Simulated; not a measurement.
**Te2Ru under several functionals and dispersion corrections (calculated)**

Starting cell:

```cif
data_structure
_symmetry_space_group_name_H-M 'P 1'
_symmetry_Int_Tables_number 1
_cell_length_a 5.2774
_cell_length_b 6.4026
_cell_length_c 4.0236
_cell_angle_alpha 90.000
_cell_angle_beta 90.000
_cell_angle_gamma 90.000
_cell_volume 135.95
loop_
_atom_site_label
_atom_site_type_symbol
_atom_site_fract_x
_atom_site_fract_y
_atom_site_fract_z
_atom_site_occupancy
Te1 Te 0.22070 0.36627 0.00000 1
Te2 Te 0.77930 0.63373 0.00000 1
Te3 Te 0.72070 0.13373 0.50000 1
Te4 Te 0.27930 0.86627 0.50000 1
Ru1 Ru 0.00000 0.00000 0.00000 1
Ru2 Ru 0.50000 0.50000 0.50000 1
```

Plane waves and PAW, scalar-relativistic (no spin–orbit coupling), 4×4×6 k-mesh. Spin-polarised, with starting moments of only 0.05 μB, left from an earlier run whose moments had collapsed. In the setting of the table the starting cell (space group Pnnm) has 5.277 × 6.403 × 4.024 Å. Each functional was followed to zero pressure with shape and atoms relaxed, then fitted over four more volumes within ±4 % of it.

Task: What cell, stiffness and gap does each give?

Result: 
| functional | V0 (Å³/atom) | cell | B0 (GPa) | B′ from the pressures | gap on the mesh | largest moment in an atom's sphere (μB) | cutoff (eV) |
| --- | --- | --- | --- | --- | --- | --- | --- |
| revPBE + D4 | 22.52 | 5.271 × 6.398 × 4.012 Å | 120 | 4.9 | 0.48 eV | none | 420 |
| PBE + D4 | 22.71 | 5.282 × 6.409 × 4.024 Å | 118 | 5.0 | 0.46 eV | none | 420 |

All end without moments, so cell, stiffness and gap are those of the non-magnetic state; with so small a start a magnetic state isn't ruled out. Of 3 runs of this kind 1 is left out: 1 is in doubt (a loose fit, a gap or moment that comes and goes along the fit, no cell at zero pressure, a state that may not be the lowest or a known fault).

Caveats: a switch of the dispersion coefficients is near; gaps at these levels are rough, and mostly too small.

Points behind the fit for revPBE + D4:

```tsv
V (Å³/atom)	E − Emin (meV/atom)	P (GPa)
21.646	13.77	5.26
22.097	3.08	2.39
22.548	0.00	-0.15
22.999	3.67	-2.41
23.450	13.33	-4.41
```

Cost: 14 of the runs behind this (inputs of 6 atoms) needed 20 to 60 s of wall time each (median 57 s), on 4 threads of Arm Neoverse V1. Among them: PBE single point, 47 s; PBE fixed-volume relaxation, 55 s. Launch command: `dft run input.yaml --threads 4 --pin off --max-ram 8192MiB --backend cpu --events-out ev --progress --plain --runs-dir out`. Each time covers all that its run computed. The hosts were shared, so the times are rough. The program was a development build.
